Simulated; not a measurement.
Relaxed structure of HfCl4 on the (111) surface of HfO2, one molecule per 44.6 Å² (the molecule's atoms stand last):

```xyz
41
Lattice="7.1741 0.0000 0.0000 -3.5871 6.2130 0.0000 0.0000 0.0000 28.0010" Properties=species:S:1:pos:R:3 pbc="T T T"
O     1.7935    3.1065    8.0000
O     3.5871    0.0000    8.0000
O    -1.7935    3.1065    8.0000
O     0.0000    0.0000    8.0000
Hf    1.7935    1.0355    8.7322
Hf    0.0000    4.1420    8.7322
Hf    5.3806    1.0355    8.7322
Hf    3.5871    4.1420    8.7322
O     3.5871    2.0710    9.4644
O     1.7935    5.1775    9.4644
O     0.0000    2.0710    9.4644
O    -1.7935    5.1775    9.4644
O     3.5871    4.1420   10.9288
O     5.3806    1.0355   10.9288
O     0.0000    4.1420   10.9288
O     1.7935    1.0355   10.9288
Hf    3.5837    2.1011   11.6827
Hf    1.7943    5.1767   11.6364
Hf    0.0032    2.0561   11.6063
Hf   -1.8288    5.1665   11.6867
O    -1.7033    3.0816   12.3491
O     0.0352    0.0688   12.3776
O     1.7227    3.0418   12.3723
O     3.5235    0.0223   12.5015
O    -2.0475    5.0019   13.9121
O    -0.0219    2.0427   13.9530
O     1.9456    5.0940   13.7001
O     3.6320    2.4101   13.8133
Hf   -1.6917    3.0227   14.5842
Hf   -0.0618   -0.0138   14.6099
Hf    1.7742    3.1186   14.5224
Hf    3.5533   -0.0321   14.5735
O     0.0326    4.2399   15.2254
O     1.9337    1.0404   15.1721
O     3.1250    4.3076   15.7664
O     5.2385    0.9198   15.1827
Hf   -0.1973   -1.8108   17.8156
Cl   -2.3310   -2.5970   18.3046
Cl    0.6778   -1.6728   20.0016
Cl    0.1624    0.5070   17.4067
Cl    1.6746   -3.2614   17.2668
```

All numbers below come from an electronic-structure code, DFT PBE+D3(BJ), scalar-relativistic, plane waves, PAW. Cutoff 420 eV; k points 3×3×1 on the computed 41-atom cell (Γ-centred); Gaussian smearing, width 0.05 eV; no spin polarisation. The cell repeats along c with a dipole correction in the vacuum.

The slab and the molecular layer are also computed alone at these places. These parts run without spin polarisation, which overstates interaction and deformation alike where bonds are broken.

Problem. How does the adsorption energy per molecule split into interaction and deformation?

Solution. E_ads = -1.853 eV: interaction of the rigid parts -3.478 eV, deformation of the slab +0.934 eV, deformation of the molecule with its lateral interactions +0.692 eV.

Problem. How much charge moves across the plane at z = 16.52 Å, midway between slab and molecule?

Solution. About 0.08 electrons a cell move down to the slab; half the integral of |Δρ| is 0.85 e.

Problem. How does the density difference (whole less rigid parts, positive where electrons gather), summed over the plane, run along c?

Solution.
```csv
z (Å),Δρ (e/Å)
6.13,0.000
6.42,0.000
6.56,0.000
6.85,0.000
7.00,0.000
7.29,0.000
7.58,0.000
7.73,0.000
8.02,0.000
8.31,0.000
8.46,-0.001
8.75,-0.001
8.90,-0.001
9.19,0.000
9.48,0.000
9.63,-0.001
9.92,-0.001
10.21,0.001
10.35,0.001
10.65,-0.001
10.79,-0.002
11.08,-0.001
11.38,0.006
11.52,0.007
11.81,0.008
12.10,0.007
12.25,-0.007
12.54,0.004
12.69,0.011
12.98,-0.005
13.27,-0.013
13.42,-0.008
13.71,0.019
14.00,0.021
14.15,0.021
14.44,0.031
14.58,0.033
14.88,-0.102
15.17,-0.264
15.31,-0.198
15.60,0.008
15.90,0.088
16.04,0.165
16.33,0.351
16.48,0.325
16.77,0.039
17.06,-0.252
17.21,-0.246
17.50,-0.023
17.79,-0.041
17.94,-0.107
18.23,-0.088
18.38,-0.048
18.67,-0.030
18.96,-0.005
19.10,0.018
19.40,0.062
19.69,0.054
19.83,0.026
20.13,-0.006
20.27,0.003
20.56,0.027
20.85,0.028
21.00,0.023
21.29,0.013
21.58,0.007
21.73,0.005
22.02,0.002
22.17,0.002
22.46,0.001
```

The reference crystal is the fluorite-type form of HfO2, which isn't its usual structure.

Wall time of the runs, where recorded: PBE+D3(BJ) cell relaxation (3 atoms), 2.6 s on 4 threads; PBE+D3(BJ) single point (3 runs, 5 to 41 atoms), 2.8 to 49 s each on 8 threads; PBE+D3(BJ) relaxation (4 runs, 5 to 41 atoms), 11 s to 29 min each on 4 to 8 threads. They ran on various Arm Neoverse and Intel Xeon processors. Launch command of the longest: `dft run input.yaml --threads 8 --pin off --max-ram 20480MiB --backend cpu --events-out ev --progress --plain --runs-dir out`. This isn't a like-for-like benchmark. The hosts were shared, and the program was a development build.
